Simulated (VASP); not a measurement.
Wanted: the native input for a VASP 6.6.1 run.

```
Task                   : relaxation of cell and atoms
Functional             : LDA
Potentials or basis    : VASP PAW LDA potentials, release 64 (Al, P)
Cutoff                 : 600 eV
k mesh                 : 9 × 9 × 4
Occupations            : gaussian, width 0.02 eV
Spin                   : no spin polarisation
Dipole correction      : no
Further INCAR settings : ALGO = Normal; EDIFF = 1e-07; IBRION = 2; EDIFFG = -0.005; NSW = 70; ISIF = 3
```

The structure of AlP lies in POSCAR:

```
AlP
1.0
    3.8876750279      0.0000000000      0.0000000000
   -1.9438375140      3.3668253358      0.0000000000
    0.0000000000      0.0000000000      6.3807248125
Al P
2 2
Direct
    0.3333333333      0.6666666667      0.0000436902
    0.6666666667      0.3333333333      0.5000436902
    0.3333333333      0.6666666667      0.3749563098
    0.6666666667      0.3333333333      0.8749563098
```

Measurements of this composition are mostly on another form, of space group No. 216.

These files were run (other wordings do the same):

INCAR

```
PREC = Accurate
ENCUT = 600
EDIFF = 1E-7
ISMEAR = 0
SIGMA = 0.02
LREAL = F
LASPH = T
NELM = 100
ALGO = Normal
ISIF = 3
LWAVE = F
LCHARG = F
IBRION = 2
NSW = 70
EDIFFG = -0.005
```

KPOINTS

```
regular mesh
0
Gamma
  9 9 4
```

Potentials or basis: VASP PAW LDA potentials, release 64 (Al, P).

Launch:

```sh
$ cat potpaw_LDA.64/Al/POTCAR potpaw_LDA.64/P/POTCAR > POTCAR
$ mpirun -np 1 vasp_std > vasp.out
```

It gave:

```json
{
  "Relaxed volume": "20.07 Å³/atom",
  "Relaxed cell": "a = 3.836 Å, b = 3.836 Å, c = 6.299 Å, α = 90.00°, β = 90.00°, γ = 120.00°",
  "Space group after relaxing (to 0.05 Å)": "P6_3mc (No. 186)",
  "Energy gained by relaxing": "8.6 meV/atom",
  "Ionic steps": "6",
  "Pressure after relaxing": "0.0 GPa",
  "Largest force after relaxing": "0.003 eV/Å",
  "Band gap on the k mesh": "1.82 eV, indirect (least direct gap 2.33 eV)"
}
```

Caveat: an odd mesh through Γ misses points on the zone boundary, where band edges often lie.

It took 49 s on 1 thread of Intel(R) Xeon(R) Platinum 8559C (Emerald Rapids) (shared host), peak memory 0.2 GiB.
